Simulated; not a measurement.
**AgPt (P-6m2), axial (c/a) deformation path**

All numbers below come from DFT PBEsol, scalar-relativistic, plane waves, PAW. Settings: plane waves to 420 eV, k-mesh 21×21×12 (Γ-centred), Gaussian smearing 0.15 eV. Spin–orbit coupling is left out, which can shift energies with elements as heavy as these. No spin polarisation. Energies are free energies at this smearing, counted from the undisturbed cell; pressure is positive in compression.

Reference structure (as given, not relaxed at this level; it stands at -4.8 GPa, and it needn't be the usual structure):

```
Ag Pt
1.0
     2.78305    0.00000    0.00000
    -1.39152    2.41019    0.00000
     0.00000    0.00000    4.79511
Ag Pt
1 1
Direct
  0.00000 0.00000 0.50000
  0.66667 0.33333 0.00000
```

At fixed volume and fractional coordinates, lengths along (0.000, 0.000, 1.000) are scaled against those across it; ρ is that ratio over its starting value. The cell is metallic on the mesh throughout.

```csv
ρ,ΔE (meV/atom),pressure (GPa)
0.850,138.9,-1.8
0.920,38.1,-4.6
0.960,9.1,-5.1
1.000,0.0,-4.8
1.100,56.5,-0.8
1.200,217.7,7.6
```

Timing: 6 of the runs behind this (PBEsol single point; inputs of 2 atoms) took 19 to 22 s of wall time each (median 20 s), on one thread (processor not recorded). The program was a development build.
